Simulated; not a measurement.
## Field gradients of Cu2O with Be replacing Cu from run to run

Cell of run 1: a supercell of Cu2O (cuprite type, Pn-3m) built from a COD entry (the entry's cell lengths or inner coordinates differ somewhat from later room-temperature determinations), with all atoms left at the host's positions.

Space group R-3m:H (No. 166); a = 12.0491, c = 7.3785 Å, γ = 120.00°.

| site | Wyckoff | site symmetry | x | y | z |
| --- | --- | --- | --- | --- | --- |
| Be | 3a | -3m | 0.0000 | 0.0000 | 0.0000 |
| Cu2 | 9e | .2/m | 0.6667 | 0.8333 | 0.3333 |
| Cu5 | 18h | .m | 0.9167 | 0.0833 | 0.3333 |
| Cu6 | 18f | .2 | 0.2500 | 0.2500 | 0.0000 |
| O17 | 6c | 3m | 0.0000 | 0.0000 | 0.7500 |
| O18 | 18h | .m | 0.6667 | 0.8333 | 0.0833 |

One atom of each set is listed; the run and its k-mesh use a cell of 24 atoms with edges of 7.38, 7.38, 7.38 Å.

Relaxed positions (PBE, cell held):

Be (0.0000, 0.0000, 0.0000)
Cu2 (0.6667, 0.8333, 0.3333)
Cu5 (0.9177, 0.0823, 0.3121)
Cu6 (0.2567, 0.2567, 0.0000)
O17 (0.0000, 0.0000, 0.7974)
O18 (0.6611, 0.8306, 0.0812)

All runs are DFT with the program (plane waves and PAW, scalar-relativistic unless spin–orbit coupling is named, Γ-centred meshes, Fermi–Dirac smearing where given) in this cell, at cell charge +1.

Run 1: PBE, atoms at the host's positions; 420 eV, 3×3×3 k-points, smearing 0.01 eV.
Run 2: PBE, atoms relaxed; 420 eV, 3×3×3 k-points, smearing 0.01 eV.
Run 3: r2SCAN, at the relaxed atoms; 500 eV, 3×3×3 k-points, smearing 0.01 eV.

```json
{"run": "1", "Be V_zz (η)": "-0.97 (0.00)", "Cu2 V_zz (η)": "-5.19 (0.01)", "Cu5 V_zz (η)": "-5.11 (0.18)", "Cu6 V_zz (η)": "-4.73 (0.76)", "O17 V_zz (η)": "0.61 (0.00)"}
{"run": "2", "Be V_zz (η)": "?", "Cu2 V_zz (η)": "?", "Cu5 V_zz (η)": "?", "Cu6 V_zz (η)": "?", "O17 V_zz (η)": "?"}
{"run": "3", "Be V_zz (η)": "-1.68 (0.00)", "Cu2 V_zz (η)": "-6.96 (0.11)", "Cu5 V_zz (η)": "-6.28 (0.19)", "Cu6 V_zz (η)": "-6.72 (0.24)", "O17 V_zz (η)": "-0.66 (0.00)"}
```

V_zz in 10²¹ V/m²; 5 of the 6 sets of like atoms are followed.

Task: Estimate the row of run 2.

Result: Be: -1.66 (0.00); Cu2: -4.54 (0.17); Cu5: -3.91 (0.32); Cu6: -4.31 (0.36); O17: -0.82 (0.00). It lies nearest to run 1, from whose tensors on these sites it differs by 1.57 at most (largest principal value of the difference, on Cu5). Taken one at a time, the functional (r2SCAN with its higher cutoff) moves the tensors on these sites by up to 2.42 (largest principal value of the change, on Cu2), the positions of the atoms (as given or relaxed) by 1.57 (Cu5).

The defect repeats with the cell of 24 atoms, so it feels its images: sites between two images don't show the values beside a lone defect, and zeros or small values of η there can come from the images' arrangement. Cu carries a gradient in the pure host already, so the values there aren't the defect's effect alone. A uniform background compensates the cell's charge. Semilocal functionals underestimate gradients at Cu(I) with two or three neighbours, in Cu₂O by a fifth to nearly a half. The relaxation keeps the site symmetry -3m of the start, so the impurity can't leave its site, and an angle of 180° at it is imposed, not found; a start off the site could end lower. In runs 1, 2, 3 the gap is small for the k-mesh or the smearing, and small gradients can still move by 0.1 × 10²¹ V/m² or more. In run 1 the atoms aren't at the calculated equilibrium (largest force 3.0 eV/Å).

Cost: 3 timed runs behind this (inputs of 24 atoms) took 55 s to 3.4 min of wall time each, on one thread of Arm Neoverse V1. Launch command: `dft run input.yaml --threads 1 --pin off --max-ram 3072MiB --backend cpu --events-out ev --progress --plain --runs-dir out`. The machines were shared with other jobs. The program was a development build.
